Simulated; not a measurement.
## One structure, 3 elements: LiF, NaF, KF

Plane-wave DFT with scalar-relativistic PAW potentials, cutoff 420 eV, Γ-centred meshes chosen by cell and gap, Gaussian smearing with energies taken to zero width. Every cell was relaxed (cell and atoms) in a run of its own, within the symmetry of its start. Functional: PBE+D3(BJ).

All members share space group Fm-3m and the same sites; only the element on one set of sites changes (Li, Na, K). Members needn't be the stable form of their composition. Energies over the elements, where given, are against the elements' standard states in the same functional (H₂, N₂, O₂ and halogens uncorrected, Hg as a solid). The first member:

Space group Fm-3m (No. 225). a = 4.000 Å, b = 4.000 Å, c = 4.000 Å, α = 90.00°, β = 90.00°, γ = 90.00°
```tsv
atom	site	symmetry	x	y	z
Li	4a	m-3m	0.0000	0.0000	0.0000
F	4b	m-3m	0.5000	0.0000	0.0000
```

| compound | V (Å³/atom) | a (Å) | gap on mesh (eV) |
| --- | --- | --- | --- |
| LiF | 8.00 | 4.000 | 9.27 |
| KF | 19.11 | 5.347 | 6.17 |

Q: Predict the member with Na.

A: V (Å³/atom) 12.40, a (Å) 4.630, gap on mesh (eV) 6.33. Interpolating linearly in period between Li and K would give 13.56 Å³/atom (9.3 % too large) and a gap of 7.72 eV. Over the whole series the volume grows at each step down the group; the gap narrows.

Timing: 4 timed runs behind this (PBE+D3(BJ) cell relaxation) took 1.3 to 8.7 s of wall time each, on 1 to 2 threads of Intel Xeon Platinum 8488C (Sapphire Rapids) or Intel Xeon at 2.3 GHz (where recorded). Launch command of the longest: `dft run input.yaml --threads 1 --pin off --max-ram 3072MiB --backend cpu --events-out ev --progress --plain --runs-dir out`. Some hosts were shared, and the program was a development build.
